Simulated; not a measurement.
input.yaml

```yaml
crystal:
  lattice:
    - [6.2288244812, 0.0, 0.0]
    - [0.0, 2.8481851976, 2.8161374526]
    - [0.0, -2.8481851976, 2.8161374526]
  atoms:
    - { symbol: Li, position: [0.5, 0.4996311263, 0.4996311263] }
    - { symbol: Li, position: [0.0, 0.4996311263, 0.4996311263] }
    - { symbol: H, position: [0.25, 0.1334630483, 0.9914319397] }
    - { symbol: H, position: [0.75, 0.9914319397, 0.1334630483] }
    - { symbol: S, position: [0.75, 0.9975336372, 0.4723091221] }
    - { symbol: S, position: [0.25, 0.4723091221, 0.9975336372] }
basis:
  ecutwfc: 500
kpoints:
  mp_grid: { grid: [4, 6, 6] }
hamiltonian:
  xc: r2scan
scf:
  occupations: { method: gaussian, width: 0.02 }
output:
  forces: true
  stress: true
  eigenvalues: true
  write_density: true
  write_potential: true
  elf: true
  volumetric_format: npy
relax:
  adjacent_minimum: "off"
  f_tol: 0.01
  max_steps: 30
  cell: { stress_tol: 0.1, fix: [volume] }
```

Launched with
```bash
dft run input.yaml --threads 1 --pin off --max-ram 2560MiB --backend cpu --events-out ev --progress --plain --runs-dir out
```

Computed with an electronic-structure code, DFT r2SCAN, scalar-relativistic, plane waves, PAW.

Part of what the program printed, abridged (iterations and final results):

```
SCF iter   1: F=—  HF=-2258.984934 eV  |F-HF|=—  |Δ(HF+E_count)|=         —  Δρ=3.66e-3  dr2=7.57e-3  dr2_τ=3.84e-2  ethr=1.77e-3  ⟨swp⟩=6.2  Hψ=3811  notcnv=0
SCF iter   2: F=—  HF=-2258.986153 eV  |F-HF|=—  |Δ(HF+E_count)|=   1.22e-3  Δρ=1.79e-3  dr2=1.67e-3  dr2_τ=8.75e-5  ethr=3.78e-5  ⟨swp⟩=3.0  Hψ=1645  notcnv=0  defer=64
SCF iter   3: F=—  HF=-2258.985741 eV  |F-HF|=—  |Δ(HF+E_count)|=   4.12e-4  Δρ=3.32e-4  dr2=5.85e-5  dr2_τ=4.81e-6  ethr=8.37e-6  ⟨swp⟩=2.7  Hψ=867  notcnv=0  defer=64
SCF iter   4: F=—  HF=-2258.985760 eV  |F-HF|=—  |Δ(HF+E_count)|=   1.88e-5  Δρ=4.39e-5  dr2=1.51e-6  dr2_τ=8.82e-8  ethr=2.93e-7  ⟨swp⟩=2.6  Hψ=924  notcnv=0  defer=64
SCF iter   5: F=—  HF=-2258.985760 eV  |F-HF|=—  |Δ(HF+E_count)|=   4.68e-7  Δρ=1.67e-5  dr2=1.72e-7  dr2_τ=8.38e-9  ethr=7.57e-9  ⟨swp⟩=2.0  Hψ=813  notcnv=0  defer=64
SCF iter   6: F=-2258.985760 eV  HF=-2258.985760 eV  |F-HF|=2.89e-9  |Δ(HF+E_count)|=   7.95e-8  Δρ=1.94e-6  dr2=3.08e-9  dr2_τ=4.42e-10  ethr=5.00e-10  ⟨swp⟩=12.9  Hψ=4486  notcnv=0
SCF 1 converged in 6 iterations: F = -2258.985760 eV  dr2 = 3.08e-9
relax step   1: F+E_penalty+E_count = -2258.98576021 eV  Δ(F+E_penalty+E_count) = +0.000e0 eV  max|allowed force component| = 2.227e-1 eV/Å  Δτ_max = 0.0000 Å  P = -1.621 GPa  Ω = 99.921 Å³  fix = [volume]  reactions: volume -1.621 GPa (6 SCF iters, dr2 threshold 1.00e-7 eV, accepted)
Basis set: ecut = 500 eV, 2555 PW (Γ), exchange–correlation on 192×120×120 points (64 copies of the dense FFT grid, shifted against one another)
Initial density: handed on by an earlier stage of this run
Initial wavefunctions: those handed on with the density
SCF iter   1: F=—  HF=-2258.989024 eV  |F-HF|=—  |Δ(HF+E_count)|=         —  Δρ=1.33e-3  dr2=9.23e-4  dr2_τ=4.62e-4  ethr=4.93e-6  ⟨swp⟩=2.0  Hψ=3790  notcnv=0
SCF iter   2: F=—  HF=-2258.989071 eV  |F-HF|=—  |Δ(HF+E_count)|=   4.71e-5  Δρ=5.89e-4  dr2=1.42e-4  dr2_τ=9.66e-6  ethr=4.62e-6  ⟨swp⟩=2.0  Hψ=1098  notcnv=0
SCF iter   3: F=—  HF=-2258.989108 eV  |F-HF|=—  |Δ(HF+E_count)|=   3.67e-5  Δρ=1.38e-4  dr2=8.56e-6  dr2_τ=1.51e-6  ethr=7.09e-7  ⟨swp⟩=2.0  Hψ=802  notcnv=0
SCF iter   4: F=-2258.989111 eV  HF=-2258.989111 eV  |F-HF|=1.50e-7  |Δ(HF+E_count)|=   3.24e-6  Δρ=1.90e-5  dr2=1.60e-7  dr2_τ=1.43e-8  ethr=3.00e-9  ⟨swp⟩=8.8  Hψ=4709  notcnv=0
SCF 2 converged in 4 iterations: F = -2258.989111 eV  dr2 = 1.60e-7
relax step   2: F+E_penalty+E_count = -2258.98911149 eV  Δ(F+E_penalty+E_count) = -3.351e-3 eV  max|allowed force component| = 9.250e-2 eV/Å  Δτ_max = 0.0134 Å  P = -1.343 GPa  Ω = 99.921 Å³  energy of the carried Pulay correction = +7.666e-16 eV  fix = [volume]  reactions: volume -1.343 GPa (4 SCF iters, dr2 threshold 6.00e-7 eV, accepted)
Basis set: ecut = 500 eV, 2551 PW (Γ), exchange–correlation on 192×120×120 points (64 copies of the dense FFT grid, shifted against one another)
SCF iter   1: F=—  HF=-2258.989576 eV  |F-HF|=—  |Δ(HF+E_count)|=         —  Δρ=7.60e-4  dr2=3.45e-4  dr2_τ=4.75e-4  ethr=1.71e-6  ⟨swp⟩=2.6  Hψ=4019  notcnv=0
SCF iter   2: F=—  HF=-2258.989785 eV  |F-HF|=—  |Δ(HF+E_count)|=   2.09e-4  Δρ=3.18e-4  dr2=3.70e-5  dr2_τ=3.31e-6  ethr=1.71e-6  ⟨swp⟩=2.0  Hψ=1127  notcnv=0
SCF iter   3: F=—  HF=-2258.989796 eV  |F-HF|=—  |Δ(HF+E_count)|=   1.10e-5  Δρ=8.79e-5  dr2=2.59e-6  dr2_τ=2.88e-7  ethr=1.85e-7  ⟨swp⟩=2.1  Hψ=868  notcnv=0
SCF iter   4: F=-2258.989798 eV  HF=-2258.989798 eV  |F-HF|=2.63e-8  |Δ(HF+E_count)|=   1.64e-6  Δρ=1.07e-5  dr2=6.16e-8  dr2_τ=4.50e-9  ethr=2.67e-9  ⟨swp⟩=10.7  Hψ=4555  notcnv=0
SCF 3 converged in 4 iterations: F = -2258.989798 eV  dr2 = 6.16e-8
relax step   3: F+E_penalty+E_count = -2258.98979763 eV  Δ(F+E_penalty+E_count) = -6.861e-4 eV  max|allowed force component| = 1.103e-2 eV/Å  Δτ_max = 0.0076 Å  P = -1.161 GPa  Ω = 99.921 Å³  energy of the carried Pulay correction = +1.353e-17 eV  fix = [volume]  reactions: volume -1.161 GPa (4 SCF iters, dr2 threshold 5.35e-7 eV, accepted)
SCF iter   1: F=—  HF=-2258.989811 eV  |F-HF|=—  |Δ(HF+E_count)|=         —  Δρ=2.01e-4  dr2=1.90e-5  dr2_τ=2.12e-5  ethr=1.00e-7  ⟨swp⟩=3.0  Hψ=3922  notcnv=0
SCF iter   2: F=—  HF=-2258.989818 eV  |F-HF|=—  |Δ(HF+E_count)|=   6.84e-6  Δρ=9.79e-5  dr2=4.16e-6  dr2_τ=2.55e-7  ethr=9.52e-8  ⟨swp⟩=2.1  Hψ=873  notcnv=0
SCF iter   3: F=—  HF=-2258.989819 eV  |F-HF|=—  |Δ(HF+E_count)|=   7.20e-7  Δρ=1.65e-5  dr2=2.14e-7  dr2_τ=2.08e-8  ethr=2.08e-8  ⟨swp⟩=2.1  Hψ=717  notcnv=0
SCF iter   4: F=-2258.989819 eV  HF=-2258.989819 eV  |F-HF|=3.86e-9  |Δ(HF+E_count)|=   1.50e-8  Δρ=2.48e-6  dr2=3.11e-9  dr2_τ=3.18e-10  ethr=3.80e-11  ⟨swp⟩=6.9  Hψ=3565  notcnv=0
SCF 4 converged in 4 iterations: F = -2258.989819 eV  dr2 = 3.11e-9
relax step   4: F+E_penalty+E_count = -2258.98981889 eV  Δ(F+E_penalty+E_count) = -2.126e-5 eV  max|allowed force component| = 2.134e-3 eV/Å  Δτ_max = 0.0025 Å  P = -1.169 GPa  Ω = 99.921 Å³  energy of the carried Pulay correction = +9.019e-18 eV  fix = [volume]  reactions: volume -1.169 GPa (4 SCF iters, dr2 threshold 7.60e-9 eV, accepted)
Initial wavefunctions: pseudopotential atomic-orbital guess (no wavefunctions were taken with the density)
SCF iter   1: F=—  HF=-2258.989813 eV  |F-HF|=—  |Δ(HF+E_count)|=         —  Δρ=2.87e-5  dr2=1.94e-8  dr2_τ=2.66e-9  ethr=3.69e-7  ⟨swp⟩=3.1  Hψ=5402  notcnv=0
SCF iter   2: F=—  HF=-2258.989820 eV  |F-HF|=—  |Δ(HF+E_count)|=   7.09e-6  Δρ=1.44e-5  dr2=5.12e-9  dr2_τ=7.19e-8  ethr=9.69e-11  ⟨swp⟩=3.0  Hψ=1239  notcnv=0
SCF iter   3: F=—  HF=-2258.989819 eV  |F-HF|=—  |Δ(HF+E_count)|=   8.50e-7  Δρ=2.89e-6  dr2=2.86e-10  dr2_τ=2.90e-9  ethr=2.56e-11  ⟨swp⟩=2.0  Hψ=936  notcnv=0
SCF iter   4: F=-2258.989819 eV  HF=-2258.989819 eV  |F-HF|=2.18e-11  |Δ(HF+E_count)|=   3.82e-8  Δρ=2.29e-7  dr2=4.19e-11  dr2_τ=6.03e-12  ethr=1.20e-12  ⟨swp⟩=6.8  Hψ=2697  notcnv=0
SCF 5 converged in 4 iterations: F = -2258.989819 eV  dr2 = 4.19e-11
SCF converged after 4 iterations
Free energy (F): -2258.989819 eV
Harris-Foulkes:  -2258.989819 eV  (|F-HF|=2.18e-11)
Internal energy: -2258.989819 eV  (E = F + TS)
E sigma→0 (E₀):  -2258.989819 eV
Fermi energy:    2.326343 eV
--- Per-component energies (eV) ---
  E_band       = -250.131185
  E_kinetic    = 283.665650
  E_local      = -650.208144  (includes V_loc(G=0)·N_el)
  E_nonlocal   = -6.889451
  E_hartree    = 199.687058
  E_xc         = -222.628601
  E_vxc        = -245.257935  (∫ρ·V_xc dr)
  E_paw        = -1263.840556  (= ΣΔE_a)
  E_vpaw       = -43.560542  (= ΣTr[D̂ρ^β])
  E_aug_tail   = -0.001048  (compensation charges beyond the density's cutoff)
  E_vtau       = 12.746145  (kinetic-family band-sum trace: ∫τ·v_τ [+ j·A + Jᵃ·Aᵃ] dr)
  E_ewald      = -598.555193
  E_core_change = -0.219534  (= ΣΔE_core)
  E_smearing   =  0.000000  (= −TS)
--- Forces (eV/Å), atoms counted from 1 ---
  atom   1  Li     0.00000000     0.00000000     0.00086659
  atom   2  Li     0.00000000     0.00000000     0.00086659
  atom   3  H      0.00000000    -0.00173496    -0.00172530
  atom   4  H      0.00000000     0.00173496    -0.00172530
  atom   5  S      0.00000000    -0.00214201     0.00086728
  atom   6  S      0.00000000     0.00214201     0.00086728
--- Stress (GPa, compression-positive) ---
       -1.170964       0.000000       0.000000
        0.000000      -1.186174       0.000000
        0.000000       0.000000      -1.148104
  P = ⅓ Tr σ = -1.1684 GPa (-11.684 kbar)
--- Band table (eV; the first three rows and the last of 39) ---
  k-point 0: bands = ["-45.2736", "-45.2684", "-12.2916", "-11.9134", "-2.9900", "-2.9856", "-1.6489", "-0.2662", "-0.2584", "0.3398", "4.3129", "4.6645", "6.0008", "6.1278", "8.9200", "8.9241"]
  k-point 1: bands = ["-45.2735", "-45.2683", "-12.2209", "-11.8774", "-3.4821", "-2.9530", "-1.5284", "-0.7461", "-0.2197", "0.2143", "4.6584", "5.2935", "6.3739", "6.8098", "8.6807", "9.1403"]
  k-point 2: bands = ["-45.2733", "-45.2682", "-12.0684", "-11.8049", "-4.3040", "-2.8774", "-1.5212", "-1.1991", "-0.1367", "-0.1306", "5.0553", "6.2469", "7.5640", "8.0496", "8.4596", "9.6356"]
  k-point 38: bands = ["-45.2705", "-45.2705", "-11.6558", "-11.6558", "-4.4561", "-4.4561", "-1.5083", "-1.5083", "-0.6172", "-0.6172", "6.4150", "6.4150", "8.4459", "8.4459", "9.0608", "9.0608"]
--- Relaxed structure (4 steps of the walk, 4 accepted, 1 SCFs on fresh bases) ---
  F+E_penalty+E_count = -2258.98981884 eV   max|allowed force component| = 2.142e-3 eV/Å   (the final SCF, on the basis selected at the relaxed cell)
  cell:  # Å, volume = 99.9213 Å³
    - [6.22953344, 0.0, 0.0]
    - [0.0, 2.84192678, 2.82201787]
    - [0.0, -2.84192678, 2.82201787]
  atoms:
    - { symbol: Li, position: [0.5, 0.49828514, 0.49828514] }
    - { symbol: Li, position: [0.0, 0.49828514, 0.49828514] }
    - { symbol: H, position: [0.25, 0.13641785, 0.99269817] }
    - { symbol: H, position: [0.75, 0.99269817, 0.13641785] }
    - { symbol: S, position: [0.75, 0.99618907, 0.47212460] }
    - { symbol: S, position: [0.25, 0.47212460, 0.99618907] }
```

The relaxation met its thresholds.

The run took 83 s on 1 thread of Arm Neoverse V1, on a shared host, peak memory 0.51 GiB.